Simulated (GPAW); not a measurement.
# Si (P6/mmm) in GPAW: settings compared

The runs below take Si through band structure, with PBEsol, RPBE, revPBE.

All numbers are computed with GPAW 26.7.0; they aren't measurements. Logs are shortened: lines on timing, memory, paths and dates and some standing lists are left out, and cuts for length are marked. The log counts tension as positive stress, the text compression.

### Step 1. The structure

It takes space group P6/mmm (No. 191, hexagonal). Conventional cell: a = 2.621 Å, b = 2.621 Å, c = 2.466 Å, α = 90.00°, β = 90.00°, γ = 120.00°. Si (site symmetry 6/mmm) has 8 Si at 2.47 to 2.62 Å as nearest neighbours.

This isn't the form of Si at room conditions, which is diamond.

### Step 2. Band structure, PBEsol

The input, run.py:

```python
from ase import Atoms
from ase.dft.bandgap import bandgap
from ase.io import write
from ase.units import GPa
from gpaw import GPAW, PW, setup_paths

setup_paths.insert(0, '.')

atoms = Atoms(['Si'],
              cell=[[2.6205428149, 0.0, 0.0],
                    [-1.3102714075, 2.2694566494, 0.0],
                    [0.0, 0.0, 2.46635439]],
              scaled_positions=[[0.0, 0.0, 0.0]],
              pbc=True)

calc = GPAW(mode=PW(600),
            xc='PBEsol',
            kpts={'size': (12, 12, 11), 'gamma': True},
            occupations={'name': 'fermi-dirac', 'width': 0.05},
            nbands=8,
            convergence={'density': 1e-05, 'energy': 1e-05},
            maxiter=150,
            txt='gpaw.txt')
atoms.calc = calc
energy = atoms.get_potential_energy()
forces = atoms.get_forces()
stress = atoms.get_stress()
calc.write('gs.gpw')
write('result.traj', atoms)
print(f'Energy: {energy:.6f} eV')
print('Forces (eV/A):')
print(forces.round(4))
print('Stress (GPa):', (stress / GPa).round(3))
print('Fermi level:', round(calc.get_fermi_level(), 4), 'eV')
print(f'Gap: {bandgap(calc)[0]:.4f} eV, direct: {bandgap(calc, direct=True)[0]:.4f} eV')

path = atoms.cell.bandpath('GMKGALHA,LM,KH', npoints=80, eps=1e-4)
bs_calc = calc.fixed_density(kpts=path, symmetry='off', nbands=14,
                             convergence={'bands': 'CBM+6.0', 'eigenstates': 1e-6}, txt='bands.txt')
bs = bs_calc.band_structure()
bs.write('bs.json')
print(f'Gap on the path: {bandgap(bs_calc)[0]:.4f} eV')
```

Potentials or basis: PAW data sets generated in the run's folder for this functional, pw.

Command:

```bash
> gpaw-setup -f PBEsol Si
> OMP_NUM_THREADS=1 python run.py
```

gpaw.txt:

```text
__  _  _
 | _ |_)|_||  |
 |__||  | ||/\| - 26.7.0

Input parameters:
  mode=PW(ecut=600.0),
  convergence={'density': 1e-05, 'energy': 1e-05},
  kpts=MonkhorstPack(size=(12, 12, 11), gamma=True),
  maxiter=150,
  nbands=8,
  occupations=Occupations(name='fermi-dirac', width=0.05),
  xc=XC(name='PBEsol')

Diagonalizing LCAO Hamiltonian
Converting LCAO to pw mode

       Si

Atoms  # Å, Bohr magnetons
|   | symbol |        x |        y |        z |    initial magnetic moments |
|---|--------|----------|----------|----------|-----------------------------|
| 0 |     Si | 0.000000 | 0.000000 | 0.000000 | ( 0.0000,  0.0000,  0.0000) |

Unit cell  # Å
| periodic |         x |        y |        z |  lengths |     angles |
|----------|-----------|----------|----------|----------|------------|
|      yes |  2.620543 | 0.000000 | 0.000000 | 2.620543 |  90.000000 |
|      yes | -1.310271 | 2.269457 | 0.000000 | 2.620543 |  90.000000 |
|      yes |  0.000000 | 0.000000 | 2.466354 | 2.466354 | 120.000000 |

Number of symmetries: 24
Symmetry operations  # r_c * U_cc + t_c -> r_c
|    | kind |            matrix            |
|----|------|------------------------------|
|  0 |  σ   |  1, 1, 0,  0,-1, 0,  0, 0, 1 |
|  1 |  C2  |  1, 1, 0,  0,-1, 0,  0, 0,-1 |
|  2 |  C6  |  1, 1, 0, -1, 0, 0,  0, 0, 1 |
|  3 |  S6  |  1, 1, 0, -1, 0, 0,  0, 0,-1 |
|  4 |  E   |  1, 0, 0,  0, 1, 0,  0, 0, 1 |
|  5 |  σ   |  1, 0, 0,  0, 1, 0,  0, 0,-1 |
|  6 |  σ   |  1, 0, 0, -1,-1, 0,  0, 0, 1 |
|  7 |  C2  |  1, 0, 0, -1,-1, 0,  0, 0,-1 |
|  8 |  σ   |  0, 1, 0,  1, 0, 0,  0, 0, 1 |
|  9 |  C2  |  0, 1, 0,  1, 0, 0,  0, 0,-1 |
| 10 |  C3  |  0, 1, 0, -1,-1, 0,  0, 0, 1 |
| 11 |  S3  |  0, 1, 0, -1,-1, 0,  0, 0,-1 |
| 12 |  C6  |  0,-1, 0,  1, 1, 0,  0, 0, 1 |
| 13 |  S6  |  0,-1, 0,  1, 1, 0,  0, 0,-1 |
| 14 |  σ   |  0,-1, 0, -1, 0, 0,  0, 0, 1 |
| 15 |  C2  |  0,-1, 0, -1, 0, 0,  0, 0,-1 |
| 16 |  σ   | -1, 0, 0,  1, 1, 0,  0, 0, 1 |
| 17 |  C2  | -1, 0, 0,  1, 1, 0,  0, 0,-1 |
| 18 |  C2  | -1, 0, 0,  0,-1, 0,  0, 0, 1 |
| 19 |  i   | -1, 0, 0,  0,-1, 0,  0, 0,-1 |
| 20 |  C3  | -1,-1, 0,  1, 0, 0,  0, 0, 1 |
| 21 |  S3  | -1,-1, 0,  1, 0, 0,  0, 0,-1 |
| 22 |  σ   | -1,-1, 0,  0, 1, 0,  0, 0, 1 |
| 23 |  C2  | -1,-1, 0,  0, 1, 0,  0, 0,-1 |

BZ-sampling:
  Number of BZ points: 1584
  Number of IBZ points: 114

  Monkhorst-Pack size: [12, 12, 11]
  Monkhorst-Pack shift: [0.041666666666666664, 0.041666666666666664, 0.0]

K-points  # in reciprocal-cell coordinates
|     |                                coordinates |     weight |
|-----|--------------------------------------------|------------|
|   0 | ( -0.00000000,  -0.00000000,   0.00000000) | 0.00063131 |
|   1 | ( -0.00000000,  -0.00000000,   0.09090909) | 0.00126263 |
|   2 | ( -0.00000000,  -0.00000000,   0.18181818) | 0.00126263 |
|   3 | ( -0.00000000,  -0.00000000,   0.27272727) | 0.00126263 |
|   4 | ( -0.00000000,  -0.00000000,   0.36363636) | 0.00126263 |
|   5 | ( -0.00000000,  -0.00000000,   0.45454545) | 0.00126263 |
|   6 | (  0.08333333,  -0.00000000,   0.00000000) | 0.00378788 |
|   7 | (  0.08333333,  -0.00000000,   0.09090909) | 0.00757576 |
|   8 | (  0.08333333,  -0.00000000,   0.18181818) | 0.00757576 |
|   9 | (  0.08333333,  -0.00000000,   0.27272727) | 0.00757576 |
| ... |                                            |            |
| 113 | (  0.50000000,   0.50000000,   0.45454545) | 0.00378788 |

Plane wave coefficients: 501
Cutoff: 600.0 eV

Spin-components: 1 (collinear spins)
Bands:           8
Projectors:      5
Spin-degeneracy: 2
Datatype:        complex128

Parallelization:
  kpt:    1
  domain: 1
  band:   1

Density:
  Valence electrons: 4.0
  Components: 1
  Grid points: [15 15 14]
  Charge: 0.0  # |e|

Potential:
  Grid points: [15 15 14]

species:
  Si:
    name:    Silicon
    Z:       14.0
    valence: 4
    core:    10
    charge:  0.0  # [|e|]
    compensation charges:
      type: gauss
      rc: 0.33  # [Å]
      lmax: 2
    cutoffs:
      filter: 1.86  # [Å]
      core: 2.06  # [Å]
    projectors
    | kind |    occ | energy [eV] | rcut [Å] |
    |------|--------|-------------|----------|
    |   3s |  2.000 |     -10.768 |    1.058 |
    |   3p |  2.000 |      -4.057 |    1.058 |
    |    s |        |      16.444 |    1.058 |
    |    p |        |      23.155 |    1.058 |
    |    d |        |       0.000 |    1.058 |

    Using partial waves for Si as LCAO basis

Reference energy: -7871.696710  # eV

eigensolver:
  PPCG
  Converge bands: occupied
  niter=2

density mixing:
  MSR1-Mixer
  Pratt-step length: 0.05
  Maximum mixing coefficient: 0.75
  Old densities: 10
  SVD Regularization: 0.005
  Good broyden scale: 1.0
  Trust region scale: 1.0
  Backstep threshold: 4.0
  History deletion threshold: 6.0
  Fourier metric: weight=20.0, sigma=0.015

occupation numbers:
  Fermi-Dirac:
    width: 0.0500  # eV

poisson solver:
  ecut: 4800.0  # eV

xc functional:
  name: PBEsol with 2 nearest neighbor stencil

convergence criteria:
- Maximum integral of absolute [dens]ity change: 1e-05 electrons / valence electron
- Maximum [total energy] change in last 3 cyles: 1e-05 eV / valence electron
- Maximum integral of absolute [eigenst]ate change: 4e-08 eV^2 / valence electron
maximum number of iterations: 150

SCF iterations
|iter     | |      energy | eigst |  dens |
|---------|-|-------------|-------|-------|
|iter:   1| |   -5.532059 | -0.11 |       |
|iter:   2| |   -5.534149 | -3.17 | -1.13 |
|iter:   3| |   -5.544112 | -3.49 | -1.16 |
|iter:   4| |   -5.545305 | -4.36 | -1.66 |
|iter:   5| |   -5.545295 | -6.36 | -2.82 |
|iter:   6| |   -5.545295c| -7.51c| -3.83 |
|iter:   7| |   -5.545295c| -7.84c| -4.25 |
|iter:   8| |   -5.545295c| -9.43c| -5.64c|

Converged in 8 steps
Energy contributions relative to reference atoms: (reference = -7871.696710)

Energy contributions:
  Kinetic:           5.976072
  Coulomb:          -4.263032
  Zero:             -0.019043
  External:          0.000000
  Xc:               -7.237718
  Entropy:          -0.003147
  Spinorbit:         0.000000
  ----------------------------
  Free energy:      -5.546868
  Extrapolated:     -5.545295

dipole moment: (-2.856909, -4.948312, -5.377627)  # |e|*Ang

Fermi level: 8.907
Eigenvalues  # (at kpt = [-0.000, -0.000, 0.000])
| band index |      eig [eV] | occ [0-2] |
|------------|---------------|-----------|
|          0 |        -5.210 |     2.000 |
|          1 |        16.467 |     0.000 |
|          2 |        16.951 |     0.000 |
|          3 |        19.311 |     0.000 |
|          4 |        19.311 |     0.000 |
|          5 |        21.211 |     0.000 |
|          6 |        21.211 |     0.000 |
|          7 |        26.762 |     0.000 |

No gap
No difference between direct/indirect transitions

Forces  # eV/Ang
|       x |       y |       z |
|---------|---------|---------|
| 0.00000 | 0.00000 | 0.00000 |  # Si   0

Stress tensor  # eV/Ang^3
|        x |        y |         z |
|----------|----------|-----------|
| 0.002809 | 0.000000 |  0.000000 |
| 0.000000 | 0.002809 |  0.000000 |
| 0.000000 | 0.000000 | -0.025013 |

# Writing to gs.gpw (mode='')
```

bands.txt:

```text
Diagonalizing LCAO Hamiltonian
Converting LCAO to pw mode
convergence criteria:
- Maximum integral of absolute [eigenst]ate change: 1e-06 eV^2 / valence electron
maximum number of iterations: 150

SCF iterations
|iter     | |      energy | eigst |  dens |
|---------|-|-------------|-------|-------|
|iter:   1| |             | +0.19 |       |
[... 84 lines left out ...]
         [0.33333333, 0.33333333, 0.15      ],
         [0.33333333, 0.33333333, 0.2       ],
         [0.33333333, 0.33333333, 0.25      ],
         [0.33333333, 0.33333333, 0.3       ],
         [0.33333333, 0.33333333, 0.35      ],
         [0.33333333, 0.33333333, 0.4       ],
         [0.33333333, 0.33333333, 0.45      ],
         [0.33333333, 0.33333333, 0.5       ]])),
  maxiter=150,
  nbands=14,
  occupations=Occupations(name='fermi-dirac', width=0.05),
  symmetry=Symmetry(point_group=False, time_reversal=False),
  xc=XC(name='PBEsol')
```

Run time: 9.2 s. Hardware: 1 thread of Arm Neoverse V2, shared host; peak memory 0.15 GiB.

What came out:

* Free energy: -5.5469 eV
* Pressure: 1.0 GPa
* Band gap along the path: none (metal or under the smearing width)

Stress tensor (GPa, compression positive):
```
-0.45  0.00  0.00
 0.00 -0.45  0.00
 0.00  0.00  4.01
```

Levels at the corners of the path, in eV from the Fermi level:
| point | band 1 | band 2 | band 3 | band 4 | band 5 | band 6 |
| --- | --- | --- | --- | --- | --- | --- |
| Γ | -14.12 | 7.56 | 8.04 | 10.40 | 10.40 | 12.30 |
| M | -7.59 | -6.81 | 5.20 | 6.55 | 12.92 | 15.19 |
| K | -5.67 | -4.57 | -4.57 | 13.92 | 15.61 | 17.39 |
| Γ | -14.12 | 7.56 | 8.04 | 10.40 | 10.40 | 12.30 |
| A | -9.20 | -7.22 | 14.00 | 14.00 | 15.09 | 15.09 |
| L | -2.91 | -2.08 | -1.85 | 1.44 | 8.87 | 12.45 |
| H | -0.98 | -0.75 | -0.75 | 1.09 | 3.79 | 3.79 |
| A | -9.20 | -7.22 | 14.00 | 14.00 | 15.09 | 15.09 |
| L | -2.91 | -2.08 | -1.85 | 1.44 | 8.87 | 12.45 |
| M | -7.59 | -6.81 | 5.20 | 6.55 | 12.92 | 15.19 |
| K | -5.67 | -4.57 | -4.57 | 13.92 | 15.61 | 17.39 |
| H | -0.98 | -0.75 | -0.75 | 1.09 | 3.79 | 3.79 |

### Step 3. Band structure, RPBE

Edit run.py of step 2 so:

```diff
@@ -4,5 +4,3 @@
 from ase.units import GPa
-from gpaw import GPAW, PW, setup_paths
-
-setup_paths.insert(0, '.')
+from gpaw import GPAW, PW
 
@@ -16,3 +14,3 @@
 calc = GPAW(mode=PW(600),
-            xc='PBEsol',
+            xc='RPBE',
             kpts={'size': (12, 12, 11), 'gamma': True},
```

Potentials or basis: the program's PAW data sets (release 1.2.1) made for this functional, pw.

Command:

```bash
> OMP_NUM_THREADS=1 python run.py
```

gpaw.txt:

```text
__  _  _
 | _ |_)|_||  |
 |__||  | ||/\| - 26.7.0

Input parameters:
  mode=PW(ecut=600.0),
  convergence={'density': 1e-05, 'energy': 1e-05},
  kpts=MonkhorstPack(size=(12, 12, 11), gamma=True),
  maxiter=150,
  nbands=8,
  occupations=Occupations(name='fermi-dirac', width=0.05),
  xc=XC(name='RPBE')

Diagonalizing LCAO Hamiltonian
Converting LCAO to pw mode

       Si

Atoms  # Å, Bohr magnetons
|   | symbol |        x |        y |        z |    initial magnetic moments |
|---|--------|----------|----------|----------|-----------------------------|
| 0 |     Si | 0.000000 | 0.000000 | 0.000000 | ( 0.0000,  0.0000,  0.0000) |

Unit cell  # Å
| periodic |         x |        y |        z |  lengths |     angles |
|----------|-----------|----------|----------|----------|------------|
|      yes |  2.620543 | 0.000000 | 0.000000 | 2.620543 |  90.000000 |
|      yes | -1.310271 | 2.269457 | 0.000000 | 2.620543 |  90.000000 |
|      yes |  0.000000 | 0.000000 | 2.466354 | 2.466354 | 120.000000 |

Number of symmetries: 24
Symmetry operations  # r_c * U_cc + t_c -> r_c
|    | kind |            matrix            |
|----|------|------------------------------|
|  0 |  σ   |  1, 1, 0,  0,-1, 0,  0, 0, 1 |
|  1 |  C2  |  1, 1, 0,  0,-1, 0,  0, 0,-1 |
|  2 |  C6  |  1, 1, 0, -1, 0, 0,  0, 0, 1 |
|  3 |  S6  |  1, 1, 0, -1, 0, 0,  0, 0,-1 |
|  4 |  E   |  1, 0, 0,  0, 1, 0,  0, 0, 1 |
|  5 |  σ   |  1, 0, 0,  0, 1, 0,  0, 0,-1 |
|  6 |  σ   |  1, 0, 0, -1,-1, 0,  0, 0, 1 |
|  7 |  C2  |  1, 0, 0, -1,-1, 0,  0, 0,-1 |
|  8 |  σ   |  0, 1, 0,  1, 0, 0,  0, 0, 1 |
|  9 |  C2  |  0, 1, 0,  1, 0, 0,  0, 0,-1 |
| 10 |  C3  |  0, 1, 0, -1,-1, 0,  0, 0, 1 |
| 11 |  S3  |  0, 1, 0, -1,-1, 0,  0, 0,-1 |
| 12 |  C6  |  0,-1, 0,  1, 1, 0,  0, 0, 1 |
| 13 |  S6  |  0,-1, 0,  1, 1, 0,  0, 0,-1 |
| 14 |  σ   |  0,-1, 0, -1, 0, 0,  0, 0, 1 |
| 15 |  C2  |  0,-1, 0, -1, 0, 0,  0, 0,-1 |
| 16 |  σ   | -1, 0, 0,  1, 1, 0,  0, 0, 1 |
| 17 |  C2  | -1, 0, 0,  1, 1, 0,  0, 0,-1 |
| 18 |  C2  | -1, 0, 0,  0,-1, 0,  0, 0, 1 |
| 19 |  i   | -1, 0, 0,  0,-1, 0,  0, 0,-1 |
| 20 |  C3  | -1,-1, 0,  1, 0, 0,  0, 0, 1 |
| 21 |  S3  | -1,-1, 0,  1, 0, 0,  0, 0,-1 |
| 22 |  σ   | -1,-1, 0,  0, 1, 0,  0, 0, 1 |
| 23 |  C2  | -1,-1, 0,  0, 1, 0,  0, 0,-1 |

BZ-sampling:
  Number of BZ points: 1584
  Number of IBZ points: 114

  Monkhorst-Pack size: [12, 12, 11]
  Monkhorst-Pack shift: [0.041666666666666664, 0.041666666666666664, 0.0]

K-points  # in reciprocal-cell coordinates
|     |                                coordinates |     weight |
|-----|--------------------------------------------|------------|
|   0 | ( -0.00000000,  -0.00000000,   0.00000000) | 0.00063131 |
|   1 | ( -0.00000000,  -0.00000000,   0.09090909) | 0.00126263 |
|   2 | ( -0.00000000,  -0.00000000,   0.18181818) | 0.00126263 |
|   3 | ( -0.00000000,  -0.00000000,   0.27272727) | 0.00126263 |
|   4 | ( -0.00000000,  -0.00000000,   0.36363636) | 0.00126263 |
|   5 | ( -0.00000000,  -0.00000000,   0.45454545) | 0.00126263 |
|   6 | (  0.08333333,  -0.00000000,   0.00000000) | 0.00378788 |
|   7 | (  0.08333333,  -0.00000000,   0.09090909) | 0.00757576 |
|   8 | (  0.08333333,  -0.00000000,   0.18181818) | 0.00757576 |
|   9 | (  0.08333333,  -0.00000000,   0.27272727) | 0.00757576 |
| ... |                                            |            |
| 113 | (  0.50000000,   0.50000000,   0.45454545) | 0.00378788 |

Plane wave coefficients: 501
Cutoff: 600.0 eV

Spin-components: 1 (collinear spins)
Bands:           8
Projectors:      5
Spin-degeneracy: 2
Datatype:        complex128

Parallelization:
  kpt:    1
  domain: 1
  band:   1

Density:
  Valence electrons: 4.0
  Components: 1
  Grid points: [15 15 14]
  Charge: 0.0  # |e|

Potential:
  Grid points: [15 15 14]

species:
  Si:
    name:    Silicon
    Z:       14.0
    valence: 4
    core:    10
    charge:  0.0  # [|e|]
    compensation charges:
      type: gauss
      rc: 0.33  # [Å]
      lmax: 2
    cutoffs:
      filter: 1.86  # [Å]
      core: 2.06  # [Å]
    projectors
    | kind |    occ | energy [eV] | rcut [Å] |
    |------|--------|-------------|----------|
    |   3s |  2.000 |     -10.793 |    1.058 |
    |   3p |  2.000 |      -4.075 |    1.058 |
    |    s |        |      16.418 |    1.058 |
    |    p |        |      23.136 |    1.058 |
    |    d |        |       0.000 |    1.058 |

    Using partial waves for Si as LCAO basis

Reference energy: -7889.739388  # eV

eigensolver:
  PPCG
  Converge bands: occupied
  niter=2

density mixing:
  MSR1-Mixer
  Pratt-step length: 0.05
  Maximum mixing coefficient: 0.75
  Old densities: 10
  SVD Regularization: 0.005
  Good broyden scale: 1.0
  Trust region scale: 1.0
  Backstep threshold: 4.0
  History deletion threshold: 6.0
  Fourier metric: weight=20.0, sigma=0.015

occupation numbers:
  Fermi-Dirac:
    width: 0.0500  # eV

poisson solver:
  ecut: 4800.0  # eV

xc functional:
  name: RPBE with 2 nearest neighbor stencil

convergence criteria:
- Maximum integral of absolute [dens]ity change: 1e-05 electrons / valence electron
- Maximum [total energy] change in last 3 cyles: 1e-05 eV / valence electron
- Maximum integral of absolute [eigenst]ate change: 4e-08 eV^2 / valence electron
maximum number of iterations: 150

SCF iterations
|iter     | |      energy | eigst |  dens |
|---------|-|-------------|-------|-------|
|iter:   1| |   -4.734712 | -0.10 |       |
|iter:   2| |   -4.737905 | -3.15 | -1.14 |
|iter:   3| |   -4.756260 | -3.24 | -1.16 |
|iter:   4| |   -4.758455 | -4.02 | -1.64 |
|iter:   5| |   -4.758446 | -6.36 | -2.76 |
|iter:   6| |   -4.758446c| -8.62c| -3.69 |
|iter:   7| |   -4.758446c| -8.59c| -4.13 |
|iter:   8| |   -4.758446c| -9.24c| -5.21c|

Converged in 8 steps
Energy contributions relative to reference atoms: (reference = -7889.739388)

Energy contributions:
  Kinetic:           5.848129
  Coulomb:          -4.122012
  Zero:             -0.019668
  External:          0.000000
  Xc:               -6.463341
  Entropy:          -0.003108
  Spinorbit:         0.000000
  ----------------------------
  Free energy:      -4.760001
  Extrapolated:     -4.758446

dipole moment: (-2.850719, -4.937591, -5.365976)  # |e|*Ang

Fermi level: 9.059
Eigenvalues  # (at kpt = [-0.000, -0.000, 0.000])
| band index |      eig [eV] | occ [0-2] |
|------------|---------------|-----------|
|          0 |        -5.072 |     2.000 |
|          1 |        16.579 |     0.000 |
|          2 |        17.144 |     0.000 |
|          3 |        19.553 |     0.000 |
|          4 |        19.553 |     0.000 |
|          5 |        21.381 |     0.000 |
|          6 |        21.381 |     0.000 |
|          7 |        26.855 |     0.000 |

No gap
No difference between direct/indirect transitions

Forces  # eV/Ang
|       x |       y |       z |
|---------|---------|---------|
| 0.00000 | 0.00000 | 0.00000 |  # Si   0

Stress tensor  # eV/Ang^3
|         x |         y |         z |
|-----------|-----------|-----------|
| -0.022518 | -0.000000 |  0.000000 |
| -0.000000 | -0.022518 |  0.000000 |
|  0.000000 |  0.000000 | -0.050538 |

# Writing to gs.gpw (mode='')
```

stdout:

```text
Energy: -4.758446 eV
Forces (eV/A):
[[0. 0. 0.]]
Stress (GPa): [-3.608 -3.608 -8.097  0.     0.    -0.   ]
Fermi level: 9.0593 eV
Gap: 0.0000 eV, direct: 0.0000 eV
Gap on the path: 0.0000 eV
```

bands.txt:

```text
Diagonalizing LCAO Hamiltonian
Converting LCAO to pw mode
convergence criteria:
- Maximum integral of absolute [eigenst]ate change: 1e-06 eV^2 / valence electron
maximum number of iterations: 150

SCF iterations
|iter     | |      energy | eigst |  dens |
|---------|-|-------------|-------|-------|
|iter:   1| |             | +0.21 |       |
[... 84 lines left out ...]
         [0.33333333, 0.33333333, 0.15      ],
         [0.33333333, 0.33333333, 0.2       ],
         [0.33333333, 0.33333333, 0.25      ],
         [0.33333333, 0.33333333, 0.3       ],
         [0.33333333, 0.33333333, 0.35      ],
         [0.33333333, 0.33333333, 0.4       ],
         [0.33333333, 0.33333333, 0.45      ],
         [0.33333333, 0.33333333, 0.5       ]])),
  maxiter=150,
  nbands=14,
  occupations=Occupations(name='fermi-dirac', width=0.05),
  symmetry=Symmetry(point_group=False, time_reversal=False),
  xc=XC(name='RPBE')
```

Wall time 8.7 s (1 thread of Arm Neoverse V2, shared host); peak memory 0.15 GiB.

What came out:

```
Free energy             : -4.7600 eV
Pressure                : 5.1 GPa
Band gap along the path : none (metal or under the smearing width)
```

Stress tensor (GPa, compression positive):
```
3.61 0.00 0.00
0.00 3.61 0.00
0.00 0.00 8.10
```

Levels at the corners of the path, in eV from the Fermi level:
| point | band 1 | band 2 | band 3 | band 4 | band 5 | band 6 |
| --- | --- | --- | --- | --- | --- | --- |
| Γ | -14.13 | 7.52 | 8.08 | 10.49 | 10.49 | 12.32 |
| M | -7.59 | -6.82 | 5.23 | 6.53 | 13.02 | 15.22 |
| K | -5.66 | -4.58 | -4.58 | 14.05 | 15.63 | 17.42 |
| Γ | -14.13 | 7.52 | 8.08 | 10.49 | 10.49 | 12.32 |
| A | -9.21 | -7.23 | 14.16 | 14.16 | 15.12 | 15.12 |
| L | -2.93 | -2.10 | -1.82 | 1.46 | 8.94 | 12.47 |
| H | -1.00 | -0.77 | -0.77 | 1.18 | 3.81 | 3.81 |
| A | -9.21 | -7.23 | 14.16 | 14.16 | 15.12 | 15.12 |
| L | -2.93 | -2.10 | -1.82 | 1.46 | 8.94 | 12.47 |
| M | -7.59 | -6.82 | 5.23 | 6.53 | 13.02 | 15.22 |
| K | -5.66 | -4.58 | -4.58 | 14.05 | 15.63 | 17.42 |
| H | -1.00 | -0.77 | -0.77 | 1.18 | 3.81 | 3.81 |

[end of part 1 of 2]
